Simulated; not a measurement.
A plane-wave DFT run (scalar-relativistic PAW potentials unless the input names others): input and command.

```yaml
crystal:
  lattice:
    - [3.5975077898, -2.0782261277, 0.0016413639]
    - [3.5975077898, 2.0782261277, 0.0016413639]
    - [-0.0012282943, 0.0, 5.0835118797]
  atoms:
    - { symbol: Te, position: [0.6663189141, 0.6663189141, 0.7109053901] }
    - { symbol: Te, position: [0.3336810859, 0.3336810859, 0.2890946099] }
    - { symbol: Au, position: [0.0, 0.0, 0.0] }
basis:
  ecutwfc: 420
kpoints:
  mp_grid: { grid: [12, 11, 9] }
hamiltonian:
  xc: pbesol
scf:
  occupations: { method: gaussian, width: 0.1 }
  max_iter: 75
output:
  forces: true
  eigenvalues: true
  stress: true
```

```bash
dft run input.yaml --threads 1 --pin off --max-ram 2560MiB --backend cpu --events-out ev --progress --plain --runs-dir out
```

Abridged log:
```
Warning: crystal.symmetry: narrowed to the stabiliser of the k-point mesh — unitary ops 4 → 2; excluded 2 operations that carry a point of the 12×11×9 mesh (shift [0, 0, 0]) off the mesh (the run samples exactly the mesh kpoints.mp_grid names, as under crystal.symmetry.detect: false, and its converged state has the mesh's symmetry, not the crystal's; ε∞, the Born charges and the force constants of a linear response (`dielectric:` by the response, `phonons.method: dfpt`) are averaged over those of the crystal's operations that the state keeps within a tolerance, where `mesh_tensors`, `unaverage ...
Basis set: ecut = 420 eV, 1475 PW (Γ), exchange–correlation on 60×60×72 points (8 copies of the dense FFT grid, shifted against one another)
Bands: 31, of which v1, the nominal top of the filled ones, is band 26 counted from 1 (25 counted from 0)
Symmetry: 2 space group operations
k-points: 595 of 1188
SCF iter   1: F=—  HF=-26810.425914 eV  |F-HF|=—  |Δ(HF+E_count)|=         —  Δρ=3.50e-3  dr2=9.20e-3  ethr=1.77e-3  ⟨swp⟩=6.5  Hψ=78618  notcnv=0
SCF iter   2: F=—  HF=-26810.424435 eV  |F-HF|=—  |Δ(HF+E_count)|=   1.48e-3  Δρ=2.25e-3  dr2=3.78e-3  ethr=1.80e-5  ⟨swp⟩=2.0  Hψ=38364  notcnv=0  defer=208
SCF iter   3: F=—  HF=-26810.422731 eV  |F-HF|=—  |Δ(HF+E_count)|=   1.70e-3  Δρ=4.92e-4  dr2=1.90e-4  ethr=7.42e-6  ⟨swp⟩=2.1  Hψ=31020  notcnv=0  defer=208
SCF iter   4: F=—  HF=-26810.422770 eV  |F-HF|=—  |Δ(HF+E_count)|=   3.87e-5  Δρ=1.30e-4  dr2=2.09e-5  ethr=3.72e-7  ⟨swp⟩=2.0  Hψ=32823  notcnv=0  defer=208
SCF iter   5: F=—  HF=-26810.422772 eV  |F-HF|=—  |Δ(HF+E_count)|=   1.86e-6  Δρ=4.32e-5  dr2=2.95e-6  ethr=4.10e-8  ⟨swp⟩=2.0  Hψ=23485  notcnv=0  defer=208
SCF iter   6: F=—  HF=-26810.422772 eV  |F-HF|=—  |Δ(HF+E_count)|=   1.26e-7  Δρ=1.55e-5  dr2=2.60e-7  ethr=5.78e-9  ⟨swp⟩=2.3  Hψ=25210  notcnv=0  defer=208
SCF iter   7: F=-26810.422772 eV  HF=-26810.422772 eV  |F-HF|=2.14e-8  |Δ(HF+E_count)|=   1.39e-8  Δρ=6.37e-6  dr2=5.36e-8  ethr=1.96e-10  ⟨swp⟩=8.8  Hψ=82078  notcnv=0
SCF 1 converged in 7 iterations: F = -26810.422772 eV  dr2 = 5.36e-8
SCF converged after 7 iterations
Free energy (F): -26810.422772 eV
Harris-Foulkes:  -26810.422772 eV  (|F-HF|=2.14e-8)
Internal energy: -26810.415354 eV  (E = F + TS)
E sigma→0 (E₀):  -26810.419063 eV
Entropy (-TS):   -0.007418 eV (-2.473 meV/atom)
Fermi energy:    12.915311 eV
--- Forces (eV/Å), atoms counted from 1 ---
  atom   1  Te     0.01051039    -0.00141769     0.01166690
  atom   2  Te    -0.01051039     0.00141769    -0.01166690
  atom   3  Au     0.00000000     0.00000000     0.00000000
--- Stress (GPa, compression-positive) ---
        0.028604      -0.030914      -0.040863
       -0.030914       0.027073       0.104905
       -0.040863       0.104905      -0.011606
  P = ⅓ Tr σ = 0.0147 GPa (0.147 kbar)
```

One setting here is unusual or wrong in general: a mesh that breaks the symmetry (kpoints.mp_grid.grid: [12, 12, 8] → [12, 11, 9]). For this cell it did little harm to the result: the run converged in 7 SCF iterations with an energy at zero smearing 0.05 meV/atom below the reference's, pressure 0.01 GPa, largest force 0.016 eV/Å, no gap on the mesh. The program drops the symmetry operations that the mesh breaks, which leaves more k-points to solve, 595 here. The stress tensor, though, breaks the crystal's symmetry by up to 0.10 GPa, which comes from the mesh. A reference run on usual settings, whose relaxation ended at this geometry, converged, and the end of its own relaxation has pressure 0.01 GPa, largest force 0.001 eV/Å, no gap on the mesh.

It took 17 s on 1 thread of AMD EPYC 9R45 96-Core Processor (Zen 5) (shared host), peak memory 1.1 GiB.